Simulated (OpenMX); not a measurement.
The system is TaF3.

```
Ta F
1.0
     3.90120    0.00000    0.00000
     0.00000    3.90120    0.00000
     0.00000    0.00000    3.90120
Ta F
1 3
Direct
  0.00000 0.00000 0.00000
  0.00000 0.00000 0.50000
  0.00000 0.50000 0.00000
  0.50000 0.00000 0.00000
```

Base run:

| Quantity | Value |
| --- | --- |
| Program | OpenMX 3.8.5 |
| Functional | LDA |
| Potentials or basis | OpenMX 2013 LDA set, Ta7.0-s3p2d2f1, F6.0-s2p2d1, grid cutoff 400 Ry |
| k mesh | 5 × 5 × 5 |
| Occupations | fermi-dirac, width 0.05 eV |
| Spin | no spin polarisation |

Its results: pressure 13.0 GPa.

The run is repeated on the same cell with these changes: functional from LDA to PBE; potentials or basis from OpenMX 2013 LDA set, Ta7.0-s3p2d2f1, F6.0-s2p2d1, grid cutoff 400 Ry to OpenMX 2013 PBE set, Ta7.0-s3p2d2f1, F6.0-s2p2d1, grid cutoff 400 Ry. What comes out?

Pressure 23.1 GPa.

Caveats: the basis of atomic orbitals isn't converged, which shifts pressures, moduli and gaps.

Wall time of the runs with 4 atoms in the input: LDA band structure, 1.7 min; PBE band structure, 1.9 min. They ran on one thread of Arm Neoverse V1. Launch command: `openmx TaF3.dat -nt 1 > TaF3.std`. Each time covers all that its run computed. The hosts were shared, so the times are rough.
